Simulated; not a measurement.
## Point defect: O interstitial in Si

Level of theory: DFT PBE, scalar-relativistic, plane waves, PAW. Settings: 420 eV cutoff, 3×3×3 k-mesh, Gaussian smearing of 0.02 eV, collinear spin in charge +1, -1 alone.

Host crystal, relaxed:

```
Si
1.0
     3.85128    0.00000    0.00000
    -1.92564    3.33531    0.00000
     0.00000    0.00000    6.36502
Si
4
Direct
  0.33333 0.66667 0.06293
  0.66667 0.33333 0.56293
  0.33333 0.66667 0.43707
  0.66667 0.33333 0.93707
```

Supercell of 48 atoms, rows in host cell vectors: -2 -2 1; 2 0 1; 0 2 1. Atoms relax at the host's cell, keeping the symmetry that the supercell leaves at the site. The cell is small, so energies carry finite-size errors of tenths of an eV. The host's Kohn–Sham gap is 0.45 eV. Atoms are taken from and returned to the elements' standard states. Charged cells are corrected for image charges with the computed static dielectric tensor (mean 13.0) and aligned with the host's potential at far atoms (alignment terms reach 0.09 eV). No band-filling term is added, and the Fermi level counts from the host's valence band top.

Starting moments were lost in some runs.

Defect: O interstitial set at (0.000, 0.000, 0.250) of the host cell. Before relaxation its nearest neighbours are 6 Si at 2.52 Å.

```tsv
charge	E_f at the valence band top (eV)	over the neutral state (eV)	moment (μB)	largest move (Å)	atoms near the site
+1	1.51	0.51	0.85	0.14	6 Si at 2.39 Å
0	1.00	0.00	0.00	0.14	6 Si at 2.38 Å
-1	0.75	-0.24	0.00	0.14	6 Si at 2.39 Å
```

Among the charges computed the stable one is -1 at the valence band top and stays so across the gap. In charge +1, 0 the extra carrier would gain by moving to a band edge of the host, so it isn't bound in the gap. In charge +1, 0, -1 the cell has partly filled bands: a level of the defect may be part filled, the carrier may sit in the host's bands, or levels may cross between the k points, so transitions that involve it are doubtful. Other sites of the defect weren't tried. Fractional moments come from partly filled bands of the small cell.

Cost: 4 runs of about 29 core-minutes in all, on Intel Xeon 6975P-C (Granite Rapids) (shared hosts).